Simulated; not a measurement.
**Al₂O₃ (R3m), clamped-ion strain scan**

Theory: DFT LDA, scalar-relativistic, plane waves, PAW. The runs took a 420 eV cutoff, a Γ-centred 12×12×12 mesh and Gaussian smearing (0.05 eV). No spin polarisation. Energies are free energies at this smearing, counted from the undisturbed cell; pressure is positive in compression.

The undisturbed cell (relaxed at this level; this form isn't the usual structure):

```yaml
crystal:
  lattice:
    - [1.49411, 0.86262, 5.71797]
    - [-1.49411, 0.86262, 5.71797]
    - [0.00000, -1.72524, 5.71797]
  atoms:
    - { symbol: Al, position: [0.80702, 0.80702, 0.80702] }
    - { symbol: Al, position: [0.30666, 0.30666, 0.30666] }
    - { symbol: O, position: [0.97186, 0.97186, 0.97186] }
    - { symbol: O, position: [0.41789, 0.41789, 0.41789] }
    - { symbol: O, position: [0.19357, 0.19357, 0.19357] }
```

The cell is strained by ε times the Voigt pattern (0, 1, 0, 0, 0, 0) (xx, yy, zz, yz, xz, xy; engineering shear) with fractional coordinates fixed.

| ε | ΔE (meV/atom) | stress summed along the pattern (GPa, tension positive) | pressure (GPa) | gap on the mesh (eV) |
| --- | --- | --- | --- | --- |
| -0.0400 | ? | ? | 11.5 | 4.78 |
| -0.0300 | ? | -16.92 | 8.3 | ? |
| -0.0200 | 5.8 | -10.85 | 5.4 | 4.57 |
| 0.0000 | 0.0 | 0.01 | 0.0 | 4.36 |
| 0.0100 | 1.4 | 4.86 | -2.4 | 4.25 |
| 0.0300 | 11.6 | 13.53 | -6.8 | 4.03 |
| 0.0400 | 20.2 | 17.39 | -8.8 | 3.92 |

Q: Give the withheld values.

A: ΔE (meV/atom) at ε = -0.0400: 24.6; stress summed along the pattern (GPa, tension positive) at ε = -0.0400: -23.45; ΔE (meV/atom) at ε = -0.0300: 13.5; gap on the mesh (eV) at ε = -0.0300: 4.68.

Run times: 7 of the runs behind this (LDA single point; inputs of 5 atoms) took 21 to 86 s of wall time each (median 56 s), on 1 to 2 threads of Intel Xeon at 2.5 GHz (Skylake/Cascade Lake). Launch command of the longest: `dft run input.yaml --threads 1 --pin off --max-ram 2560MiB --backend cpu --events-out ev --progress --plain --runs-dir out`. The hosts were shared, and the program was a development build.
